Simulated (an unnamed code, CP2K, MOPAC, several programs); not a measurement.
Energy against volume for RbOH (Cmc2_1) from a database of computed structures, at fixed shape and fractional coordinates, computed by several methods (PBE and r2SCAN, where shown, with plane waves in the unnamed code); the cell shown is that of r2SCAN. With free coordinates or axes held, a curve is too stiff, and on another method's shape its minimum isn't the method's own volume. The symmetry is Cmc2_1 (No. 36, orthorhombic); conventional cell a = 4.119 Å, b = 10.837 Å, c = 4.220 Å, 15.70 Å³ an atom. Rb has 4 H at 2.81–2.84 Å and 7 O at 2.84–3.31 Å; H has 1 O at 0.97 Å and 4 Rb at 2.81–2.84 Å; O has 1 H at 0.97 Å and 7 Rb at 2.84–3.31 Å. Calculated for a static, non-magnetic cell. Energies count from each curve's lowest point; fits are third-order Birch-Murnaghan.

```yaml
crystal:
  lattice:
    - [4.11925, 0.00000, -0.01518]
    - [0.00000, 4.21986, 0.00000]
    - [-2.03722, 0.00000, 5.42615]
  atoms:
    - { symbol: Rb, position: [0.13808, 0.76295, 0.27602] }
    - { symbol: Rb, position: [0.86192, 0.26295, 0.72398] }
    - { symbol: H, position: [0.46569, 0.89539, 0.93143] }
    - { symbol: H, position: [0.53431, 0.39539, 0.06857] }
    - { symbol: O, position: [0.39939, 0.73969, 0.79928] }
    - { symbol: O, position: [0.60061, 0.23969, 0.20072] }
```

PM7 (MOPAC), on the shape of the cell shown, as a cluster of 72 atoms at the zone centre:

| V (Å³/atom) | E (meV/atom) |
| --- | --- |
| 13.815 | 876.04 |
| 14.757 | 577.36 |
| 15.698 | 339.34 |
| 16.640 | 148.42 |
| 17.582 | 0.00 |

The lowest point is an end point, so the minimum isn't bracketed.

Q: PBE, on the shape of its own relaxed cell, gives
```csv
V (Å³/atom),E (meV/atom)
15.720,8.15
16.222,1.95
16.724,0.00
17.225,1.68
17.727,6.45
```
What equilibrium volume and bulk modulus follow?

A: V₀ = 16.73 Å³ an atom and B₀ = 38 GPa.

PBE/SZV (CP2K), on the shape of the cell shown:
```
V (Å³/atom)  E (meV/atom)
     13.815        244.15
     14.757        141.18
     15.698         71.45
     16.640         26.24
     17.582          0.00
```
The lowest point is an end point, so the minimum isn't bracketed.

r2SCAN, on the shape of its own relaxed cell:
```csv
V (Å³/atom),E (meV/atom)
14.757,8.97
15.227,2.12
15.698,0.00
16.169,1.93
16.640,7.33
```
V₀ = 15.70 Å³ an atom and B₀ = 46 GPa.

PBE/DZVP (CP2K), on the shape of the cell shown:
```tsv
V (Å³/atom)	E (meV/atom)
13.815	76.88
14.757	29.07
15.698	5.65
16.640	0.00
17.582	7.91
```
V₀ = 16.52 Å³ an atom and B₀ = 41 GPa.

Wall time of the runs, where recorded: PBE single point in the unnamed code (5 runs, 6 atoms), 5.2 to 5.6 s each on 2 threads; r2SCAN single point in the unnamed code (5 runs, 6 atoms), 12 to 14 s each on 2 threads. They ran on Arm Neoverse V2. The hosts were shared with other jobs. The unnamed code was a development build.
